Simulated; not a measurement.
## EuZn2P2

Level of theory: DFT, PBE, scalar-relativistic, collinear spin; plane waves to 420 eV with PAW datasets, Γ-centred 8×8×4 mesh, 0.05 eV Gaussian smearing. The datasets are the program's generated set soft_2.

```
Eu P Zn
1.0
     4.08625    0.00000    0.00000
    -2.04313    3.53880    0.00000
     0.00000    0.00000    6.86337
Eu P Zn
1 2 2
Direct
  0.00000 0.00000 0.00000
  0.66667 0.33333 0.73332
  0.33333 0.66667 0.26668
  0.66667 0.33333 0.36469
  0.33333 0.66667 0.63531
```

The chain of runs began from a structure of the Materials Project database, expanded in volume; all values here are this work's own. Such entries can be computed or ordered models and not known phases.

Magnetic state: ferromagnetic, site spin moments Eu 6.72 μB.

The cell has space group P-3m1 (read at 0.01 Å). In it the stress is 0.01, 0.01, -0.03, 0.00, 0.00, 0.00 GPa and the largest force component 0.007 eV/Å. Each change below starts from this cell, without further relaxation. Stress is in GPa, positive in compression, in the order xx, yy, zz, yz, xz, xy; energies are counted from the cell above and are free energies with the smearing's entropy, which match forces and stress in a metal.

Question: One atom was moved along a Cartesian axis, and these forces appeared. Which atom, and about how far?
```tsv
atom	Fx (eV/Å)	Fy	Fz
Eu1	0.000	0.076	-0.005
P2	0.000	0.024	0.000
P3	0.000	-0.318	-0.003
Zn4	0.000	0.226	0.017
Zn5	0.000	-0.007	-0.009
```

Answer: Atom 3 (P) is moved by 0.05 Å along y; the energy changes by 7.8 meV per cell.

Question: What happens when atom 5 (Zn) is moved by 0.08 Å along y?

Answer: The energy changes by 16.2 meV per cell, and the force on it along the shift is -0.421 eV/Å (−F/u = 5.26 eV/Å²). Stress: -0.30, 0.53, 0.00, 0.33, 0.00, 0.00.
| atom | Fx (eV/Å) | Fy | Fz |
| --- | --- | --- | --- |
| Eu1 | 0.000 | 0.016 | 0.001 |
| P2 | 0.000 | 0.378 | 0.026 |
| P3 | 0.000 | -0.012 | 0.002 |
| Zn4 | 0.000 | 0.038 | 0.004 |
| Zn5 | 0.000 | -0.421 | -0.034 |

Question: What stress follows from an engineering strain of -2 % in xx, atoms carried along?

Answer: 2.99, 0.66, 0.79, -0.29, 0.00, 0.00 GPa; the energy changes by 18.0 meV per cell.
```tsv
atom	Fx (eV/Å)	Fy	Fz
Eu1	0.000	0.000	0.000
P2	0.000	-0.049	0.022
P3	0.000	0.049	-0.022
Zn4	0.000	-0.065	0.023
Zn5	0.000	0.065	-0.023
```
The change of the stress over the strain gives a clamped-atom stiffness of about 149 GPa for this component, a secant value that lies under the elastic constant in tension and over it in compression, by several per cent for each per cent of strain.
In a harmonic crystal the energy would rise by V(½Cε² − σ₀ε), with σ₀ the stress of the unstrained cell, = 18.6 meV, close to the run's value; the rest has the sign of the anharmonic part, which a secant stiffness overstates.

Question: What stress follows from an engineering strain of 2 % in yz, atoms carried along?

Answer: 0.27, -0.21, 0.00, -0.93, 0.00, 0.00 GPa; the energy changes by 5.8 meV per cell.
```tsv
atom	Fx (eV/Å)	Fy	Fz
Eu1	0.000	0.000	0.000
P2	0.000	0.004	-0.002
P3	0.000	-0.004	0.002
Zn4	0.000	-0.045	0.009
Zn5	0.000	0.045	-0.009
```
The change of the stress over the strain gives a clamped-atom stiffness of about 46 GPa for this component.
In a harmonic crystal the energy would rise by V(½Cε² − σ₀ε), with σ₀ the stress of the unstrained cell, = 5.7 meV, which matches.

Question: All atoms and the cell are disturbed at random:
```
CELL_PARAMETERS angstrom
4.06166 0.01346 -0.00832
-2.01917 3.59686 0.02666
-0.01397 0.04364 6.91518
ATOMIC_POSITIONS crystal
Eu 0.99413 0.00650 0.00248
P 0.66922 0.34064 0.73219
P 0.33138 0.65699 0.26267
Zn 0.67576 0.32973 0.35960
Zn 0.32950 0.66613 0.64306
```
Give the energy change, the stress and the forces.

Answer: 49.4 meV per cell; stress 0.44, -2.49, -1.59, -0.72, 0.02, -0.17 GPa.
```tsv
atom	Fx (eV/Å)	Fy	Fz
Eu1	0.152	-0.094	-0.093
P2	-0.074	-0.184	-0.082
P3	0.049	0.223	0.219
Zn4	-0.155	-0.140	0.176
Zn5	0.028	0.195	-0.220
```

Question: All atoms and the cell are disturbed at random:
```
CELL_PARAMETERS angstrom
4.13136 -0.01381 -0.01496
-2.07764 3.62643 0.02963
-0.02513 0.04296 6.86476
ATOMIC_POSITIONS crystal
Eu 0.09512 0.01340 0.00724
P 0.63822 0.31719 0.74308
P 0.35440 0.69120 0.27261
Zn 0.59324 0.29124 0.34950
Zn 0.31901 0.68698 0.62756
```
Give the energy change, the stress and the forces.

Answer: 757.8 meV per cell; stress -0.04, 0.54, 2.73, -0.82, 0.21, -0.01 GPa. Spin moments: Eu 6.61 μB.
| atom | Fx (eV/Å) | Fy | Fz |
| --- | --- | --- | --- |
| Eu1 | -1.932 | -0.408 | -0.337 |
| P2 | 0.963 | 0.947 | -0.880 |
| P3 | 0.125 | -1.327 | -0.170 |
| Zn4 | 0.817 | 1.343 | 1.018 |
| Zn5 | 0.026 | -0.555 | 0.369 |

Semilocal functionals without a Hubbard U often give a metal, as here, for f-electron compounds that are insulators. These numbers lack spin–orbit coupling. The run wasn't fully tested for a lower electronic state. Site moments are of spin, integrated over atomic spheres.

The restoring forces follow the directions of the Zn–P bonds. When Zn5 shifts in the plane, almost all of the reaction falls on P2, because the shift stretches and compresses the slanted bonds within the Zn–P layer. The bond to P3 runs along c and is only bent, so P3 feels almost nothing. A displaced P atom also pushes noticeably on Eu, as expected for an anion shared between the covalent layer and the largely ionic Eu sheet. The much lower stiffness in yz shear than in xx compression fits bond bending being easier than bond stretching, but without a zz strain it doesn't establish weak interlayer bonding. Internal relaxation would lower both stiffnesses.

The Eu moment points to nearly divalent, half-filled 4f⁷. The c axis is shorter than measured, probably because 4f states placed too high in energy mix with the valence bands and strengthen Eu–P bonding. The ferromagnetic order is likewise no prediction of the ground state, which is known to be antiferromagnetic.

Cost: 7 timed runs behind this (inputs of 5 atoms) took 11 to 42 s of wall time each (median 13 s), on 4 threads of AMD EPYC 7R43 (Zen 3). Launch command: `dft run input.yaml --threads 4 --pin off --max-ram 7168MiB --backend cpu --events-out ev --progress --plain --runs-dir out`. The hosts were shared with other jobs. The program was a development build.
